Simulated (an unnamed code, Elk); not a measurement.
## Field gradients against strain in BaTiO₃

```yaml
crystal:
  lattice:
    - [3.99980, 0.00000, 0.00000]
    - [0.00000, 3.99980, 0.00000]
    - [0.00000, 0.00000, 4.01800]
  atoms:
    - { symbol: Ba, position: [0.00000, 0.00000, 0.00000] }
    - { symbol: Ti, position: [0.50000, 0.50000, 0.50000] }
    - { symbol: O, position: [0.50000, 0.50000, 0.00000] }
    - { symbol: O, position: [0.50000, 0.00000, 0.50000] }
    - { symbol: O, position: [0.00000, 0.50000, 0.50000] }
```

Atom numbers follow the list: Ba1, Ti2, O3, O4, O5.

The cell is COD entry 2100860, as deposited and not checked against the literature; nothing was relaxed.

Theory: Elk 11.2.3 with local patches, DFT, PBE, all-electron APW+lo, Dirac cores, scalar-relativistic bands.

Sampling and basis: a Γ-centred 7×7×7 k mesh, Fermi–Dirac smearing of 0.0544 eV, R·Kmax = 8 on the mean sphere radius, lmax = 10, no spin polarisation; local orbitals for empty d or f shells were added to the species files; the unnamed code's LAPW agrees with Elk's plain run of this crystal within 0.15 eV in the gap (where the two part, Elk's levels and gaps are left out).

The cell is scaled evenly. Fractional coordinates are held (clamped ions).

The columns are Cartesian components of the electric field gradient at the nuclei, in 10²¹ V/m².

No spin–orbit coupling: at heavy atoms the gradients can be off by tens of per cent for that reason.

Only quantities that a quadratic follows smoothly over the whole series are listed; rougher ones are left out.

```
ln(V/Vcell)  Vzz at O3
    -0.0619       2.29
    -0.0408       2.47
    -0.0202       2.64
    -0.0101       2.73
     0.0000       2.81
     0.0100       2.90
     0.0198       2.98
     0.0583       3.29
```

Problem. Fit the series and give the gradient–strain slopes.

Solution. Least-squares fits y = p0 + p1 x + p2 x² to the rows give Vzz at O3: p1 = 8.33, p2 = -2.3. The slopes p1 are in 10²¹ V/m² per unit strain, for clamped ions.

Problem. One run, at ln(V/Vcell) = 0.0392, is withheld. Predict its row.

Solution. The fits give 3.14; the run gave 3.14.

Wall times with 5 atoms in the input: unnamed code, 29 s, on 2 threads. Time covers all that its run computed. The hosts were shared with other jobs. The unnamed code was a development build.
